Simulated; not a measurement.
Runs of the program on Sn2Pt. Symmetry: Fm-3m, No. 225, cubic system. The conventional cell has a = 6.425 Å, b = 6.425 Å, c = 6.425 Å, α = 90.00°, β = 90.00°, γ = 90.00°. Pt (site symmetry m-3m) has 8 Sn at 2.78 Å as nearest neighbours. Around Sn (site symmetry -43m) lie 4 Pt at 2.78 Å.

| task | level | potentials or basis | cutoff (eV) | basis error allowed | pressure (GPa) | V0 of scaled cells (Å³/atom) | B0 (GPa) |
| --- | --- | --- | --- | --- | --- | --- | --- |
| equation of state | PBEsol | all-electron LAPW, scalar-relativistic | - | 0.001 eV/atom | - | 22.43 | 110 |
| band structure | PBEsol | all-electron PAW datasets made for the crystal | 260 | - | 1.7 | - | - |
| band structure | PBEsol | all-electron LAPW, non-relativistic | 245 | 0.002 eV/atom | (a) | - | - |
| equation of state | PBEsol | all-electron LAPW, scalar-relativistic | - | 0.002 eV/atom | - | 22.43 | 110 |
| band structure | LDA | all-electron LAPW, scalar-relativistic | 245 | 0.002 eV/atom | -0.9 | - | - |

Alike in all rows: no spin polarisation; cell as given; k mesh 7 × 7 × 7; smearing fermi-dirac 0.05 eV.

Question: Fill in the values left out.

Answer: (a) 9.2.

Caveats: relativity is left out, which matters for the heavier elements (some runs).

Not every run made on this cell is shown here.

Wall time of the runs with 3 atoms in the input: PBEsol band structure (2 runs), 11 to 18 s each; LDA band structure, 15 s; PBEsol equation of state (2 runs), 52 s each. They ran on 2 threads of various AMD EPYC and Arm Neoverse processors. The times give a sense of scale, and aren't a controlled comparison. The hosts were shared, and the program was a development build.
